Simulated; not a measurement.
TaSeS:

```xyz
3
Lattice="3.4333 0.0000 0.0000 -1.7167 2.9733 0.0000 0.0000 0.0000 6.3999" Properties=species:S:1:pos:R:3 pbc="T T T"
Ta    0.0000    0.0000    0.0678
Se    1.7167    0.9911    4.7610
S     0.0000    1.9822    1.5712
```

The cell comes from a database or a generator and needn't be the stable form of this composition.

Base run:

| Quantity | Value |
| --- | --- |
| Program | unnamed code |
| Functional | PBEsol |
| Potentials or basis | all-electron LAPW, non-relativistic |
| Cutoff | 263 eV |
| Density cutoff | 1050 eV |
| Basis error allowed | 0.002 eV/atom |
| k mesh | 9 × 9 × 4 |
| Occupations | fermi-dirac, width 0.05 eV |
| Spin | no spin polarisation |

Its results: pressure -0.8 GPa; largest force 0.180 eV/Å.

Task: After a change of settings the same cell gave: pressure -4.3 GPa; largest force 0.421 eV/Å. Which change was it?
A. potentials or basis from all-electron LAPW, non-relativistic to all-electron LAPW, scalar-relativistic
B. functional from PBEsol to r2SCAN; potentials or basis from all-electron LAPW, non-relativistic to all-electron LAPW, scalar-relativistic
C. functional from PBEsol to LDA; potentials or basis from all-electron LAPW, non-relativistic to all-electron LAPW, scalar-relativistic

Result: A.

Caveats: this functional lacks dispersion, which binds the layers, so the pressure and a relaxed spacing across them are unreliable; relativity is left out, which matters for the heavier elements (some runs).

Not every run made on this cell is shown here.

Timing: 8 timed runs behind this (inputs of 3 atoms) took 22 to 40 s of wall time each (median 31 s), on 2 threads of Arm Neoverse V1 or Arm Neoverse V2. Among them: PBEsol single point, 29 s; LDA band structure, 29 s; r2SCAN band structure, 33 s; PBEsol band structure (4 runs), 28 to 40 s each. The times give a sense of scale, and aren't a controlled comparison. The hosts were shared, and the program was a development build.
